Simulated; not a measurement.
GaNi: all-electron results

```
CELL_PARAMETERS angstrom
2.88600 0.00000 0.00000
0.00000 2.88600 0.00000
0.00000 0.00000 2.88600
ATOMIC_POSITIONS crystal
Ga 0.00000 0.00000 0.00000
Ni 0.50000 0.50000 0.50000
```

Atoms are numbered in the order listed.

The conventional cell has a = 2.886 Å, b = 2.886 Å, c = 2.886 Å, α = 90.00°, β = 90.00°, γ = 90.00°. Around Ga (atom 1) lie 8 Ni at 2.50 Å. Around Ni (atom 2) lie 8 Ga at 2.50 Å.

The cell comes from COD entry 1523760, which wasn't checked; take it as a given geometry.

Methods: DFT, PBE, all-electron LAPW, scalar-relativistic; DFT, PBE, PAW with the program's default frozen-core files, scalar-relativistic.

For LAPW: a Γ-centred 14×14×14 k mesh, Fermi–Dirac smearing of 0.08 eV, basis error target 0.25 meV/atom, spin-polarised from start moments Ni2 1.5 μB (the moments died away, and the run ended non-magnetic). PAW takes a cutoff of 420 eV at this cell. The runs share mesh, smearing and spin set-up. Values come from LAPW unless marked.

```
Löwdin charges (with 0.12 e of the cell spilling out of the atomic basis, so their sizes and signs hang on that basis) : Ga1 -0.52, Ni2 0.65 e
Volume per atom                                                                                                        : 81.1 bohr³
```

Q: Pressure at this cell: what does the calculation give?

A: 5.60 GPa.

Q: Predict this quantity. Bader charges (from the PAW run).

A: Ga1 +0.33, Ni2 -0.33 e.

Q: Give the computed value. Band gap.

A: none: bands cross the Fermi level, a metal.

Q: Give the computed value. Density of states at the Fermi level (0.2 eV bin).

A: 0.89 states/eV per cell.

Cost: of two timed runs behind this (inputs of 2 atoms), the shorter took 22 s of wall time and the longer 55 s, on one thread (processor not recorded). Launch command: `dft run input.yaml --threads 1 --pin off --max-ram 3072MiB --backend cpu --events-out ev --progress --plain --runs-dir out`. The program was a development build.
